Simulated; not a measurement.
Crystal: LaAs2Ru2.

```
CELL_PARAMETERS angstrom
-2.09034 2.09034 5.46388
2.09034 -2.09034 5.46388
2.09034 2.09034 -5.46388
ATOMIC_POSITIONS crystal
La 0.00000 0.00000 0.00000
Ru 0.25000 0.75000 0.50000
Ru 0.75000 0.25000 0.50000
As 0.63769 0.63769 0.00000
As 0.36231 0.36231 0.00000
```

The cell is a database's computed one.

```yaml
Program: an electronic-structure code
Task: relaxation of cell and atoms
Functional: LDA
Potentials_or_basis: built-in PAW
Cutoff: "420 eV (not typed: the program's choice for these potentials)"
k_mesh: 7 × 7 × 7
Occupations: fermi-dirac, width 0.05 eV
Spin: no spin polarisation
```

At the start: volume 19.10 Å³/atom.

Where does the relaxation end?

It ends after 8 steps and the volume is 17.97 Å³/atom (-5.9 %); space group I4/mmm (No. 139, to 0.05 Å).

The path:
| step | energy change (eV) | largest force (eV/Å) | volume (Å³) |
| --- | --- | --- | --- |
| 1 | 0.0000 | 0.1514 | 95.50 |
| 2 | -0.0130 | 0.2822 | 86.21 |
| 3 | -0.1075 | 0.0504 | 90.54 |
| 4 | -0.1094 | 0.0019 | 90.11 |
| 5 | -0.1100 | 0.0271 | 89.86 |
| 6 | -0.1100 | 0.0342 | 89.83 |
| 7 | -0.1101 | 0.0003 | 89.84 |
| 8 | -0.1093 | 0.0003 | 89.84 |

Final structure:
```
La Ru As
1.0
    -2.06972    2.06972    5.24280
     2.06972   -2.06972    5.24280
     2.06972    2.06972   -5.24280
La Ru As
1 2 2
Direct
  0.00000 0.00000 0.00000
  0.25000 0.75000 0.50000
  0.75000 0.25000 0.50000
  0.63346 0.63346 0.00000
  0.36654 0.36654 0.00000
```

Caveat: the plane-wave basis is chosen anew once the cell has moved, so the energies of steps on either side of that aren't comparable; the PAW data sets come from PBE, with cores solved anew for the run's functional, which leaves a small shift of forces and pressure.

Timing: the LDA cell relaxation behind this (5 atoms in its input) needed 54 s of wall time on 2 threads of Arm Neoverse V1, with a peak memory of 0.52 GiB. The command was `dft run input.yaml --threads 2 --pin off --max-ram 5632MiB --backend cpu --events-out ev --progress --plain --runs-dir out`. The host was shared, so the time is rough. The program was a development build.
